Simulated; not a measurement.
**GaN under changes of volume**

One of the cells (11.310 Å³/atom); the others are scaled copies at fixed shape and fractional positions:

```xyz
4
Lattice="3.1800 0.0000 0.0000 -1.5900 2.7540 0.0000 0.0000 0.0000 5.1660" Properties=species:S:1:pos:R:3 pbc="T T T"
Ga    1.5900    0.9180    2.5830
Ga    0.0000    1.8360    0.0000
N     1.5900    0.9180    4.5203
N     0.0000    1.8360    1.9373
```

| Quantity | Value |
| --- | --- |
| Program | unnamed code |
| Functional | r2SCAN |
| Potentials or basis | all-electron LAPW, scalar-relativistic |
| Cutoff | 395 eV (chosen from the basis error) |
| Basis error allowed | 0.002 eV/atom |
| k mesh | 10 × 10 × 5 |
| Occupations | fermi-dirac, width 0.05 eV |
| Spin | no spin polarisation |

```csv
volume (Å³/atom),energy over the lowest point (meV/atom),pressure (GPa),gap on the mesh (eV),largest force (eV/Å)
10.632,33.55,15.4,2.84,0.161
10.858,15.57,10.2,2.69,0.154
11.084,4.61,5.4,2.54,0.148
11.310,0.00,1.2,2.40,0.142
11.537,1.06,-2.6,2.26,0.136
11.763,?,?,?,?
11.989,18.06,-9.2,1.99,0.125
```

**Question.** What does the run at 11.763 Å³/atom give?

**Answer.** Energy over the lowest point 7.26 meV/atom; pressure -6.1 GPa; gap on the mesh 2.13 eV; largest force 0.130 eV/Å.

Worked out: A Birch-Murnaghan fit of order 3 (a polynomial in V^(-2/3)) to the other rows has its minimum at 11.38 Å³/atom with B0 = V·E''(V) = 196 GPa and B' = 4.3 at fixed shape and positions, which overstates the stiffness. It gives 7.26 meV/atom at 11.763 Å³/atom, against the run's 7.26, and -dE/dV = -6.1 GPa, against -6.1. A straight line through the other rows of the gap, of slope -7.07 eV per unit of ln V (its deformation potential), gives 2.12 eV, against the run's 2.13.

Energies are extrapolated to zero smearing.

Spin-orbit coupling on Ga is left out.

Cost: 7 timed runs behind this (r2SCAN single point; inputs of 4 atoms) took 25 to 28 s of wall time each (median 27 s), on 2 threads of Arm Neoverse V2. Launch command: `dft run input.yaml --threads 2 --pin off --max-ram 6144MiB --backend cpu --events-out ev --progress --plain --runs-dir out`. The hosts were shared with other jobs. The program was a development build.
